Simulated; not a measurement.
# MgSi (P2_1/m): reference runs

Aim: a first look at MgSi with PBEsol, on the cell as given and on a disturbed one.

All numbers are computed with an electronic-structure code; they aren't measurements. Logs are shortened: lines on timing, memory, paths and dates and some standing lists are left out, and cuts for length are marked.

## (1) Starting point

The structure is monoclinic, space group P2_1/m (No. 11). Conventional cell: a = 4.445 Å, b = 3.618 Å, c = 5.129 Å, α = 90.00°, β = 110.92°, γ = 90.00°. Around Si (site symmetry m) lie 2 Si at 2.39 Å and 2 Mg at 2.70 to 2.74 Å. Around Mg (site symmetry m) lie 6 Si at 2.70 to 2.99 Å.

The cell comes from a database or a generator and needn't be the stable form of this composition.

## (2) Single point, PBEsol

Input file input.yaml:

```yaml
crystal:
  lattice:
    - [4.44475, 0.0, 0.0]
    - [0.0, 3.617669, 0.0]
    - [-1.831498, 0.0, 4.791127]
  atoms:
    - { symbol: Si, position: [0.876538, 0.75, 0.846856] }
    - { symbol: Si, position: [0.123462, 0.25, 0.153144] }
    - { symbol: Mg, position: [0.340578, 0.25, 0.716522] }
    - { symbol: Mg, position: [0.659422, 0.75, 0.283478] }
kpoints:
  mp_grid: { grid: [7, 7, 6] }
scf:
  occupations: { method: fermi_dirac, width: 0.05 }
hamiltonian:
  xc: pbesol
  pseudopotentials: { kind: all_electron, lapw: { basis_error: 0.001 } }
output:
  forces: true
  stress: true
  eigenvalues: true
  populations: true
```

Potentials or basis: all-electron LAPW, scalar-relativistic.

On the command line:

```console
$ dft run input.yaml --threads 2 --pin off --max-ram 8192MiB --backend cpu --events-out ev --progress --plain --runs-dir out
```

The log of the run:

```text
Warning: RAYON_NUM_THREADS=2 ignored (pool sized by the plan → 2); use --threads N
Si: projections on atomic orbitals take those of the free atom 1s2 2s2 2p6 3s2 3p2, of charge +0.00 (hamiltonian.pseudopotentials.projection_atoms)
Mg: projections on atomic orbitals take those of the free atom 1s2 2s2 2p6 3s2, of charge +0.00 (hamiltonian.pseudopotentials.projection_atoms)
LAPW: plane waves up to 7.402 Å⁻¹, error target 1.0e-3 eV per atom; small_component_spin mean_spin; Mg in spheres of 1.256 Å, 10 of its electrons in bands, Dirac shells []; Si in spheres of 1.195 Å, 12 of its electrons in bands, Dirac shells [] (how accurate: hamiltonian.pseudopotentials.lapw.basis_error, Limitations)
Engine: dft, x86_64-unknown-linux-gnu
Pseudopotentials: kind: all_electron
Pseudopotential: Si, LAPW, valence charge 12, lapw/all_electron/scalar/gaussian/Si, Koelling and Harmon's equation, gaussian nucleus
Pseudopotential: Mg, LAPW, valence charge 10, lapw/all_electron/scalar/gaussian/Mg, Koelling and Harmon's equation, gaussian nucleus
Functional definition: PBEsol
  exchange = pbesol_x
  correlation = pbesol_c
Crystal: 4 atoms, lattice volume = 77.040 Å³
Basis set: ecut = 208.73614392684672 eV, 533 PW (Γ), exchange–correlation at level 2
Bands: 27, of which v1, the nominal top of the filled ones, is band 22 counted from 1 (21 counted from 0)
Symmetry: 4 space group operations
Space group: P21/m (ITA 11), of the structure as read, at distance tolerance 4.3e-5 Å
k-points: 88 of 294
Non-local potential: Si, projectors of the file, none
Non-local potential: Mg, projectors of the file, none
Initial density: superposition of atomic densities (chi_scale 0.1, normalization cell, long waves kept (reshape's long-wave potential 0.01 eV rms))
Initial wavefunctions: plane waves of lowest kinetic energy (no species holds an atomic orbital)
Functional: x = pbesol(κ = 0.804, μ = 0.12345679012345678), c = pbesol(β = 0.046)
iter 1 solved again at ethr=4.21e-3 eV; its pass at ethr=1.00e-1 eV (dr2=1.85e0 eV) is discarded
SCF iter   1: F=—  HF=-26635.981086 eV  |F-HF|=—  |Δ(HF+E_count)|=         —  Δρ=3.03e-2  dr2=1.85e0  ethr=4.21e-3  ⟨swp⟩=2.0  Hψ=16172  notcnv=0
preconditioner: auto → Kerker (q_TF=auto, 2.485 Å⁻¹)  [metal: Δε(μ)=0.041 eV  Ē_g=7.630 eV  σ=0.050 eV  W_gap=0.20  n_scr=22 (ndim 8)  ℏωp=14.7 eV  f_vac=0.000  D(μ)=0.97/eV (n_scr^D=2)]
SCF iter   2: F=—  HF=-26635.673735 eV  |F-HF|=—  |Δ(HF+E_count)|=   3.07e-1  Δρ=2.07e-2  dr2=9.22e-1  ethr=4.21e-3  ⟨swp⟩=2.0  Hψ=6850  notcnv=0
iter 3 solved again at ethr=1.13e-4 eV; its pass at ethr=2.09e-3 eV (dr2=4.99e-2 eV) is discarded
SCF iter   3: F=—  HF=-26635.407098 eV  |F-HF|=—  |Δ(HF+E_count)|=   2.67e-1  Δρ=4.73e-3  dr2=4.94e-2  ethr=1.13e-4  ⟨swp⟩=2.0  Hψ=12171  notcnv=0
SCF iter   4: F=—  HF=-26635.396439 eV  |F-HF|=—  |Δ(HF+E_count)|=         —  Δρ=1.07e-3  dr2=1.19e-3  ethr=1.12e-4  ⟨swp⟩=2.9  Hψ=6989  notcnv=0
the basis was enlarged: its passes take 457.9 KiB over the memory plan, 2 of 2 planned eigensolver slots
SCF iter   5: F=—  HF=-26635.394545 eV  |F-HF|=—  |Δ(HF+E_count)|=   1.89e-3  Δρ=6.07e-4  dr2=4.37e-4  ethr=2.70e-6  ⟨swp⟩=2.1  Hψ=6432  notcnv=0
SCF iter   6: F=—  HF=-26635.394493 eV  |F-HF|=—  |Δ(HF+E_count)|=   5.23e-5  Δρ=1.64e-4  dr2=3.06e-5  ethr=9.94e-7  ⟨swp⟩=2.0  Hψ=6423  notcnv=0
SCF iter   7: F=—  HF=-26635.394488 eV  |F-HF|=—  |Δ(HF+E_count)|=   4.22e-6  Δρ=3.72e-5  dr2=1.68e-6  ethr=6.95e-8  ⟨swp⟩=2.2  Hψ=6437  notcnv=0
SCF iter   8: F=—  HF=-26635.394488 eV  |F-HF|=—  |Δ(HF+E_count)|=   6.43e-7  Δρ=1.75e-5  dr2=2.45e-7  ethr=3.81e-9  ⟨swp⟩=2.0  Hψ=6424  notcnv=0
SCF iter   9: F=-26635.394488 eV  HF=-26635.394488 eV  |F-HF|=2.46e-9  |Δ(HF+E_count)|=   5.16e-9  Δρ=3.69e-6  dr2=1.54e-8  ethr=5.57e-10  ⟨swp⟩=2.0  Hψ=6423  notcnv=0
SCF 1 converged in 9 iterations: F = -26635.394488 eV  dr2 = 1.54e-8
SCF converged after 9 iterations
Free energy (F): -26635.394488 eV
Harris-Foulkes:  -26635.394488 eV  (|F-HF|=2.46e-9)
Internal energy: -26635.384672 eV  (E = F + TS)
E sigma→0 (E₀):  -26635.389580 eV
Entropy (-TS):   -0.009816 eV (-2.454 meV/atom)
Fermi energy:    7.547476 eV
--- Per-component energies (eV) ---
  E_band       = -2151.246127
  E_kinetic    = 26685.842332
  E_xc         = -1978.070410
  E_electrostatic = -51343.156594  (all electrons and nuclei)
  E_smearing   = -0.009816  (= −TS)
  E_closure    = 0.000000  (closes the sum)
  E_atoms      = -26620.284126  (free atoms, spherical and without spin; not in F)
  Σ components = -26635.394488   (vs F -26635.394488, Δ=0.00e0)
  Basis errors (estimates in eV, not in F): energy 4.5e-4 per atom: plane waves 4.1e-4 (2.3e-4 summed), levels above the bands 1.0e-35, relativity 2.7e-9, radial functions 4.5e-5, core shells 1.9e-12; eigenvalues (radial functions only) 3.4e-6; not estimated: angular momenta, meshes, grids; target (lapw.basis_error) 1.0e-3; muffin-tin radii Mg 1.256 Å, Si 1.195 Å
--- Forces (eV/Å), atoms counted from 1 ---
  atom   1  Si     0.08110050     0.00000000     0.03402245
  atom   2  Si    -0.08110050    -0.00000000    -0.03402245
  atom   3  Mg    -0.06907881     0.00000000     0.02232809
  atom   4  Mg     0.06907881     0.00000000    -0.02232809
  max |Σ_I F_I| component: 0.00e0 eV/Å
--- Stress (GPa, compression-positive) ---
       -0.876080       0.000000      -0.768683
        0.000000      -1.686295      -0.000000
       -0.768683      -0.000000      -0.974089
  P = ⅓ Tr σ = -1.1788 GPa (-11.788 kbar)
--- Band table (eV; the first three rows and the last of 88) ---
  k-point 0: bands = ["-126.0053", "-126.0022", "-82.2953", "-82.2836", "-82.2818", "-82.2767", "-82.2695", "-82.2690", "-68.3277", "-68.3266", "-35.2874", "-35.2849", "-35.2764", "-35.2714", "-35.2692", "-35.2583", "-3.5823", "2.4489", "3.6226", "4.8702", "6.1616", "6.4117", "8.2027", "8.9470", "9.2850", "12.2184", "13.8469"]
  k-point 1: bands = ["-126.0053", "-126.0022", "-82.2953", "-82.2836", "-82.2818", "-82.2767", "-82.2695", "-82.2690", "-68.3276", "-68.3267", "-35.2877", "-35.2846", "-35.2760", "-35.2717", "-35.2687", "-35.2589", "-3.4824", "1.4749", "4.4766", "4.9798", "6.2221", "6.4052", "8.3321", "9.0506", "10.0810", "11.4965", "12.8225"]
  k-point 2: bands = ["-126.0053", "-126.0022", "-82.2953", "-82.2836", "-82.2818", "-82.2767", "-82.2695", "-82.2690", "-68.3274", "-68.3269", "-35.2882", "-35.2842", "-35.2752", "-35.2726", "-35.2673", "-35.2603", "-3.2462", "0.4332", "4.3314", "6.0653", "6.3562", "6.5272", "9.2265", "9.3785", "10.6599", "11.3607", "11.6557"]
  k-point 87: bands = ["-126.0041", "-126.0034", "-82.2929", "-82.2909", "-82.2771", "-82.2766", "-82.2694", "-82.2692", "-68.3271", "-68.3269", "-35.2865", "-35.2864", "-35.2778", "-35.2772", "-35.2639", "-35.2621", "-1.0048", "0.3864", "3.1625", "4.4095", "4.4901", "5.5758", "7.9519", "8.3610", "9.2125", "9.7897", "13.7440"]
--- Löwdin populations: 4 sites ---
  site symbol       q [e]
     0     Si     15.0847
     1     Si     15.0847
     2     Mg     10.6938
     3     Mg     10.6938
  spilling = 0.008519 (of n_electrons = 52.000000)
```

Wall time 16 s (2 threads of AMD EPYC 7R43 (Zen 3), shared host); peak memory 0.5 GiB.

What came out:

| Quantity | Value |
| --- | --- |
| Free energy | -26635.3945 eV |
| Pressure | -1.2 GPa |
| Largest force | 0.088 eV/Å |
| Band gap on the k mesh | none (metal or under the smearing width) |
| Loewdin charges | Si -1.08; Mg +1.31 e |

Forces on the atoms (eV/Å):
```
Si   0.081  0.000  0.034
Si  -0.081  0.000 -0.034
Mg  -0.069  0.000  0.022
Mg   0.069  0.000 -0.022
```

Stress tensor (GPa, compression positive):
```
-0.88  0.00 -0.77
 0.00 -1.69  0.00
-0.77  0.00 -0.97
```

Caveat: the atomic charges don't sum to the cell's charge.

## (3) Single point, PBEsol (atoms moved at random, drawn with an rms of 0.05 Å)

Input file input.yaml:

```yaml
crystal:
  lattice:
    - [4.44475, 0.0, 0.0]
    - [0.0, 3.617669, 0.0]
    - [-1.831498, 0.0, 4.791127]
  atoms:
    - { symbol: Si, position: [0.881882, 0.753581, 0.852991] }
    - { symbol: Si, position: [0.135541, 0.257574, 0.160413] }
    - { symbol: Mg, position: [0.347683, 0.256756, 0.708162] }
    - { symbol: Mg, position: [0.665964, 0.741037, 0.284734] }
kpoints:
  mp_grid: { grid: [7, 7, 6] }
scf:
  occupations: { method: fermi_dirac, width: 0.05 }
hamiltonian:
  xc: pbesol
  pseudopotentials: { kind: all_electron, lapw: { basis_error: 0.001 } }
output:
  forces: true
  stress: true
  eigenvalues: true
  populations: true
```

Potentials or basis: all-electron LAPW, scalar-relativistic.

On the command line:

```console
$ dft run input.yaml --threads 2 --pin off --max-ram 8192MiB --backend cpu --events-out ev --progress --plain --runs-dir out
```

Wall time 44 s (2 threads of AMD EPYC 7R43 (Zen 3), shared host); peak memory 0.6 GiB.

It converged, with:

```yaml
Free_energy: -26635.3700 eV
Pressure: -1.2 GPa
Largest_force: 0.479 eV/Å
Band_gap_on_the_k_mesh: none (metal or under the smearing width)
Loewdin_charges: Si -1.08, -1.09; Mg +1.31 e
```

Forces on the atoms (eV/Å):
```
Si   0.245  0.124  0.029
Si  -0.110 -0.172 -0.434
Mg  -0.209 -0.033  0.370
Mg   0.075  0.080  0.035
```

Stress tensor (GPa, compression positive):
```
-0.93 -0.01 -0.73
-0.01 -1.74 -0.22
-0.73 -0.22 -0.81
```

Levels at points of the mesh, in eV from the Fermi level:
| k point | band 18 | band 19 | band 20 | band 21 | band 22 | band 23 | band 24 | band 25 | band 26 | band 27 |
| --- | --- | --- | --- | --- | --- | --- | --- | --- | --- | --- |
| (0.00, 0.00, 0.00) | -5.12 | -3.94 | -2.59 | -1.31 | -1.12 | 0.67 | 1.46 | 1.73 | 4.64 | 6.28 |
| (0.00, 0.00, -0.50) | -7.57 | -3.26 | -1.54 | -1.03 | -0.19 | 1.63 | 2.75 | 3.03 | 3.20 | 4.45 |

Caveat: the atomic charges don't sum to the cell's charge.
